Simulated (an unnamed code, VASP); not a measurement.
Given: the input of a run of the unnamed code on Mg3Si.

Contents of input.yaml:

```yaml
crystal:
  lattice:
    - [3.0634116381, 0.0, 0.0]
    - [0.0, 4.834445527, 0.0]
    - [0.0, 0.0, 5.0902595414]
  atoms:
    - { symbol: Si, position: [0.5, 0.0, 0.164367] }
    - { symbol: Mg, position: [0.5, 0.5, 0.841382] }
    - { symbol: Mg, position: [0.0, 0.5, 0.326476] }
    - { symbol: Mg, position: [0.0, 0.0, 0.667775] }
hamiltonian:
  xc: pbesol
  pseudopotentials: { kind: paw }
kpoints:
  mp_grid: { grid: [9, 6, 5] }
scf:
  occupations: { method: fermi_dirac, width: 0.05 }
output:
  forces: true
  stress: true
  eigenvalues: true
```

Potentials or basis: unnamed-code PAW.

Run with:

```console
$ dft run input.yaml --threads 1 --pin off --max-ram 3584MiB --backend cpu --events-out ev --progress --plain --runs-dir out
```

Problem. Set up the same calculation for VASP 6.6.1. Potentials there: VASP PAW PBE potentials, release 64 (Si, Mg).

Solution. As run (the cutoff follows the program's own potentials):

INCAR

```
  PREC = Accurate
  ENCUT = 520
  EDIFF = 1E-7
  ISMEAR = -1
  SIGMA = 0.05
  LREAL = False
  LASPH = True
  NELM = 60
  ALGO = Normal
  ISIF = 2
  LWAVE = False
  LCHARG = False
  GGA = PS
  NBANDS = 13
```

Contents of KPOINTS:

```
regular mesh
0
Gamma
  9 6 5
```

Contents of POSCAR:

```
Mg3Si
1.0
    3.0634116381      0.0000000000      0.0000000000
    0.0000000000      4.8344455270      0.0000000000
    0.0000000000      0.0000000000      5.0902595414
Si Mg
1 3
Direct
    0.5000000000      0.0000000000      0.1643670000
    0.5000000000      0.5000000000      0.8413820000
    0.0000000000      0.5000000000      0.3264760000
    0.0000000000      0.0000000000      0.6677750000
```

Potentials or basis: VASP PAW PBE potentials, release 64 (Si, Mg).

Command:

```sh
$ cat potpaw_PBE.64/Si/POTCAR potpaw_PBE.64/Mg/POTCAR > POTCAR
$ mpirun -np 1 vasp_std > vasp.out
```

Both were run:

|  | VASP | unnamed code | unnamed code less VASP |
| --- | --- | --- | --- |
| gap on the k mesh at the Fermi level (eV) | none | none | - |
| pressure (GPa) | 1.8 | 1.8 | +0.01 |
| largest component of the traceless stress (GPa) | 0.79 | 0.78 | -0.006 |
| rms of the force components (eV/Å) | 0.011 | 0.011 | -0.0002 |

Atom by atom the forces differ by 0.000 eV/Å (rms over components). A gap of «none» marks a metal or a gap that the smearing closes. The two sets of potentials don't hold the same shells in valence.

Caveats: the PAW data sets were made with another functional, which shifts forces and pressure a little (VASP); the PAW data sets come from PBE, with cores solved anew for the run's functional, which leaves a small shift of forces and pressure (unnamed code).

Time and hardware:

- unnamed code: 4.4 s of wall time on 1 thread of an Intel Xeon at 2.3 GHz, started by `dft run input.yaml --threads 1 --pin off --max-ram 3584MiB --backend cpu --events-out ev --progress --plain --runs-dir out`.

Each time is that of a single run on a shared host, so it is rough. A time includes anything else that the run computed. The unnamed code was a development build. These times show the scale of the cost.
